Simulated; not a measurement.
# GaP (F-43m), comparing deformations

Level of theory: DFT PBE, scalar-relativistic, plane waves, PAW. Cutoff 420 eV, Γ-centred 8×8×8 k-points, Gaussian smearing of 0.05 eV. No spin polarisation. Energies are free energies at this smearing, counted from the undisturbed cell; pressure is positive in compression.

The undisturbed cell (relaxed at this level):

```yaml
crystal:
  lattice:
    - [0.00000, 2.75254, 2.75254]
    - [2.75254, 0.00000, 2.75254]
    - [2.75254, 2.75254, 0.00000]
  atoms:
    - { symbol: Ga, position: [0.00000, 0.00000, 0.00000] }
    - { symbol: P, position: [0.75000, 0.75000, 0.75000] }
```

The cell is strained by ε times a Voigt pattern (xx, yy, zz, yz, xz, xy; engineering shear) with fractional coordinates fixed. τ = (1/V0) dE/dε comes from the stress tensor. Of each scan, only the three points used here are listed.

```
           pattern        ε  τ (GPa)
(0, 0, 0, 0, 0, 1)  -0.0250    -2.08
(0, 0, 0, 0, 0, 1)   0.0000     0.00
(0, 0, 0, 0, 0, 1)   0.0125     1.04
(0, 0, 0, 1, 0, 0)  -0.0150    -1.25
(0, 0, 0, 1, 0, 0)   0.0000     0.00
(0, 0, 0, 1, 0, 0)   0.0075     0.62
(1, 1, 0, 0, 0, 0)  -0.0250    -9.85
(1, 1, 0, 0, 0, 0)   0.0000    -0.08
(1, 1, 0, 0, 0, 0)   0.0250     8.06
(0, 0, 1, 0, 0, 0)  -0.0250    -3.27
(0, 0, 1, 0, 0, 0)   0.0000    -0.04
(0, 0, 1, 0, 0, 0)   0.0250     3.01
```

Question: Which constants do the scans give, and which deformation costs least for the same size of strain tensor?

Answer: The slope dτ/dε at zero (parabola through three points) is pᵀCp: (0, 0, 0, 0, 0, 1) gives C44 = 83 GPa; (0, 0, 0, 1, 0, 0) gives C44 = 83 GPa; (1, 1, 0, 0, 0, 0) gives 2(C11 + C12) = 358 GPa; (0, 0, 1, 0, 0, 0) gives C11 = 126 GPa. The size of the strain tensor, ε:ε, is ε² times 0.5, 0.5, 2.0, 1.0. Per unit of it the stiffnesses are 166, 166, 179, 126 GPa, so (0, 0, 1, 0, 0, 0) is the softest of these: at ε:ε = (1 %)² the quadratic term costs 0.82 meV/atom against 1.17 for the stiffest. These are clamped-ion values.

Question: What else follows for this cubic crystal?

Answer: From the unrounded slopes C11 = 125.6 and C12 = 53.4 GPa, so B = (C11 + 2 C12)/3 = 78 GPa and the Poisson ratio for a pull along a cube edge is C12/(C11 + C12) = 0.30.

Question: How anisotropic is this cubic crystal?

Answer: Zener's ratio 2 C44/(C11 − C12) = 2.30 with clamped ions; it is 1 for an isotropic solid.

Forces appear on the atoms along this scan, and letting them relax would lower the energy and soften the response.

Cost: 41 of the runs behind this (PBE single point; inputs of 2 atoms) took 1.1 to 11 s of wall time each (median 2.2 s), on 1 to 2 threads of Intel Xeon Platinum 8259CL (Skylake/Cascade Lake) or Intel Xeon Platinum 8488C (Sapphire Rapids). Launch command of the longest: `dft run input.yaml --threads 1 --pin off --max-ram 2560MiB --backend cpu --events-out ev --progress --plain --runs-dir out`. The hosts were shared, and the program was a development build.
